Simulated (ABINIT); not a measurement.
Wanted: the native input for an ABINIT 10.8.3 (patched build) run.

* Task: band structure
* Functional: AM05
* Potentials or basis: JTH PAW PBE v2.0
* Cutoff: 544 eV
* k mesh: 8 × 8 × 8
* Occupations: fermi-dirac, width 0.05 eV
* Spin: no spin polarisation
* Fine-grid cutoff: 1088.46 eV
* Exchange and correlation inside the PAW spheres: full angular mesh (pawxcdev 0, this build's default; the released program takes 1)

The system is HgS.

```
CELL_PARAMETERS angstrom
0.00000 2.79076 2.79076
2.79076 0.00000 2.79076
2.79076 2.79076 0.00000
ATOMIC_POSITIONS crystal
Hg 0.00000 0.00000 0.00000
S 0.50000 0.50000 0.50000
```

Measurements of this composition are mostly on another form, of space group No. 152.

One way to write it, as run:

run.abi

```
ndtset 2

pp_dirpath "./"
pseudos "Hg.GGA_PBE-JTH.xml, S.GGA_PBE-JTH.xml"

acell 3*1.0 Angstrom
rprim
     0.0000000000     2.7907650000     2.7907650000
     2.7907650000     0.0000000000     2.7907650000
     2.7907650000     2.7907650000     0.0000000000
ntypat 2
znucl 80 16
natom 2
typat 1 2
xred
     0.0000000000     0.0000000000     0.0000000000
     0.5000000000     0.5000000000     0.5000000000

ecut 544.227725 eV
pawecutdg 40.0

ixc -120135

occopt 3
tsmear 0.05 eV

nstep 100

iomode 3
prtwf 0
prteig 0
prtebands 0
enunit 1
prtden1 1
prtvha1 1
prtvclmb1 1
prtpot1 1

kptopt1 1
ngkpt1 8 8 8
nshiftk1 1
shiftk1 0.0 0.0 0.0
nband1 13
tolvrs1 1.0e-9

iscf2 -2
getden2 1
nband2 17
nbdbuf2 2
tolwfr2 1.0e-12
kptopt2 -9
ndivsm2 5
prteig2 1
kptbounds2
     0.0000000000     0.0000000000     0.0000000000
     0.5000000000     0.0000000000     0.5000000000
     0.5000000000     0.2500000000     0.7500000000
     0.3750000000     0.3750000000     0.7500000000
     0.0000000000     0.0000000000     0.0000000000
     0.5000000000     0.5000000000     0.5000000000
     0.6250000000     0.2500000000     0.6250000000
     0.5000000000     0.2500000000     0.7500000000
     0.5000000000     0.5000000000     0.5000000000
     0.3750000000     0.3750000000     0.7500000000
```

Potentials or basis: JTH PAW PBE v2.0.

The run is started by

```sh
$ abinit run.abi > log 2>&1
```

It gave:

The pressure is -4.3 GPa. The band gap on the k mesh is none (metal or under the smearing width) and the valence electrons inside the program's atomic spheres are Hg 9.87; S 3.46.

Caveat: the PAW data sets were made with another functional, which shifts forces and pressure a little; spin-orbit coupling is left out, which moves the levels of the heavy elements.

Wall time 2.4 min on 1 thread of Arm Neoverse N1 (shared host), peak memory 0.13 GiB.
